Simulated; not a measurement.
# Calculated gradients around a point defect for KCl with Ca replacing K

Defect: Ca replacing K, cell charge +1, 54 atoms; a supercell of KCl (rock salt type, Fm-3m) built from an entry of the Crystallography Open Database (COD), with all atoms left at the host's positions.

Space group Fm-3m (No. 225); a = 18.8788 Å.

```csv
site,Wyckoff,site symmetry,x,y,z
Ca,4a,m-3m,0.0000,0.0000,0.0000
K2,48h,m.m2,0.1667,0.1667,0.0000
K5,32f,.3m,0.3333,0.1667,0.1667
K15,24e,4m.m,0.5000,0.5000,0.3333
Cl28,32f,.3m,0.1667,0.1667,0.1667
Cl30,24e,4m.m,0.5000,0.5000,0.1667
Cl32,48i,m.m2,0.5000,0.3333,0.3333
Cl41,4b,m-3m,0.5000,0.5000,0.5000
```

One atom of each set is listed; the run and its k-mesh use a cell of 54 atoms with edges of 13.35, 13.35, 13.35 Å.

Level of theory: DFT, PBE, plane waves and PAW, scalar-relativistic, 420 eV cutoff, Γ-centred 2×2×2 k-points, Fermi–Dirac smearing 0.01 eV, cell charge +1.

Conventions: |V_zz| ≥ |V_yy| ≥ |V_xx|, η = (V_xx − V_yy)/V_zz, C_Q = eQV_zz/h.

Moments used: Q(43Ca) = -40.80 mb; Q(35Cl) = -81.12 mb; Q(39K) = 60.30 mb.

Problem. List the sites by distance from the defect with their parameters.

Solution. The run is not spin-polarised.

```json
{"site": "Ca", "atoms alike": "1", "distance (Å)": "0.00", "to the next image (Å)": "13.35", "V_zz (10²¹ V/m²)": "0.00", "η": "–", "C_Q (MHz)": "0"}
{"site": "Cl30", "atoms alike": "6", "distance (Å)": "3.15", "to the next image (Å)": "11.34", "V_zz (10²¹ V/m²)": "4.72", "η": "0.00", "C_Q (MHz)": "-9.26"}
{"site": "K2", "atoms alike": "12", "distance (Å)": "4.45", "to the next image (Å)": "8.90", "V_zz (10²¹ V/m²)": "-0.34", "η": "0.30", "C_Q (MHz)": "-0.500"}
{"site": "Cl28", "atoms alike": "8", "distance (Å)": "5.45", "to the next image (Å)": "9.44", "V_zz (10²¹ V/m²)": "0.36", "η": "0.00", "C_Q (MHz)": "-0.703"}
{"site": "K15", "atoms alike": "6", "distance (Å)": "6.29", "to the next image (Å)": "9.95", "V_zz (10²¹ V/m²)": "0.47", "η": "0.00", "C_Q (MHz)": "0.692"}
{"site": "Cl32", "atoms alike": "12", "distance (Å)": "7.04", "to the next image (Å)": "7.04", "V_zz (10²¹ V/m²)": "0.44", "η": "0.27", "C_Q (MHz)": "-0.868"}
{"site": "K5", "atoms alike": "8", "distance (Å)": "7.71", "to the next image (Å)": "7.71", "V_zz (10²¹ V/m²)": "-0.008", "η": "0.00", "C_Q (MHz)": "-0.011"}
{"site": "Cl41", "atoms alike": "1", "distance (Å)": "9.44", "to the next image (Å)": "9.44", "V_zz (10²¹ V/m²)": "0.00", "η": "–", "C_Q (MHz)": "0"}
```

In the pure host every site is cubic and has no gradient, so all of these come from the defect and its images; values under about 0.05 can also be numerical noise.

The impurity has 6 Cl at 3.15 Å.

The defect repeats with the cell of 54 atoms, so it feels its images. Cl32, K5 and Cl41 lie about as near to a second image as to the first, so V_zz and η there (zeros too) aren't those beside a lone defect. A uniform background compensates the cell's charge. The neighbours have not yet relaxed around the defect (largest force 0.96 eV/Å), and relaxing can change the values around it severalfold.

Timing: the run behind this (54 atoms in its input) took 27 s of wall time on 4 threads of AMD EPYC 9R14 (Zen 4), with a peak memory of 5.9 GiB. Command: `dft run input.yaml --threads 4 --pin off --max-ram 8192MiB --backend cpu --events-out ev --progress --plain --runs-dir out`. The machine was shared, so the time is rough. The program was a development build.
